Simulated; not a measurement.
**MgTl (Pm-3m), a vibration from a frozen displacement**

The calculation used an electronic-structure code, DFT r2SCAN, scalar-relativistic, plane waves, PAW. The runs took a 500 eV cutoff, a Γ-centred 14×14×14 mesh and Gaussian smearing (0.15 eV). Spin–orbit coupling is left out, which matters for the heavy elements here. No spin polarisation. Energies are free energies at this smearing, counted from the undisturbed cell; pressure is positive in compression.

Reference structure (as given, not relaxed at this level; it stands at -0.2 GPa, and it needn't be the usual structure):

```
Mg Tl
1.0
     3.63500    0.00000    0.00000
     0.00000    3.63500    0.00000
     0.00000    0.00000    3.63500
Mg Tl
1 1
Direct
  0.00000 0.00000 0.00000
  0.50000 0.50000 0.50000
```

Every Tl atom is moved by x along the Cartesian unit vector (-0.577, -0.577, -0.577); the cell and all other atoms stay fixed. The cell's volume is 48.03 Å³; the moved atoms weigh 204.380 u together and the others 24.305 u. Some rows repeat others by symmetry and weren't run.

```csv
x (Å),ΔE (meV/cell),total force on the moved atoms along the move (eV/Å),pressure (GPa)
-0.1000,8.94,0.1803,-0.1009
-0.0875,6.83,0.1571,-0.1236
-0.0750,5.01,0.1342,-0.1433
-0.0500,2.22,0.0890,-0.1734
-0.0250,0.55,0.0443,-0.1915
0.0000,0.00,0.0000,-0.1971
0.0250,0.55,-0.0443,-0.1915
0.0500,2.22,-0.0890,-0.1734
0.0750,5.01,-0.1342,-0.1433
0.0875,6.83,-0.1571,-0.1236
0.1000,8.94,-0.1803,-0.1009
```

Problem. What frequency belongs to this motion?

Solution. The force constant is k = −dF/dx = 1.774 eV/Å², from the parabola through x = -0.0250, 0 and 0.0250. In every cell the moved atoms swing against the rest, so the mass is μ = m₁m₂/(m₁ + m₂) = 21.722 u, and ν̃ = 521.5 cm⁻¹ × √(|k|/μ) = 149 cm⁻¹. To first order in x, and within 1 %, the force on every atom lies along the move and, within each of the two groups, in proportion to the atom's mass, so this is itself a mode at the zone centre of this cell.

Problem. How far does the harmonic law reach?

Solution. At x = -0.100 Å, kx²/2 = 8.87 meV against the computed 8.94 meV (+0.8 %): the well is still close to harmonic there.

Problem. The pressure changes with x². What does that say about the frequency under compression?

Solution. With E = k(V)x²/2, k ∝ V^(−2γ) and x scaling with the cell as V^(1/3), P − P0 = −∂E/∂V = (2γ − 2/3) ΔE/V. At x = 0.0500 Å, V(P − P0) = 48.03 × 0.02367 / 160.2 eV = 7.10 meV and ΔE = 2.22 meV, so γ = 1/3 + V(P − P0)/(2ΔE) = 1.93. This is the Grüneisen parameter of the motion under uniform scaling of the cell: shrinking the cell evenly by 1 % in volume raises the frequency by about 1.93 %.

In a metal these slopes depend on the k mesh and the smearing.

Run times: 6 of the runs behind this (r2SCAN single point; inputs of 2 atoms) took 18 to 52 s of wall time each (median 52 s), on one thread of Arm Neoverse V1. Launch command: `dft run input.yaml --threads 1 --pin off --max-ram 2560MiB --backend cpu --events-out ev --progress --plain --runs-dir out`. The hosts were shared with other jobs. The program was a development build.
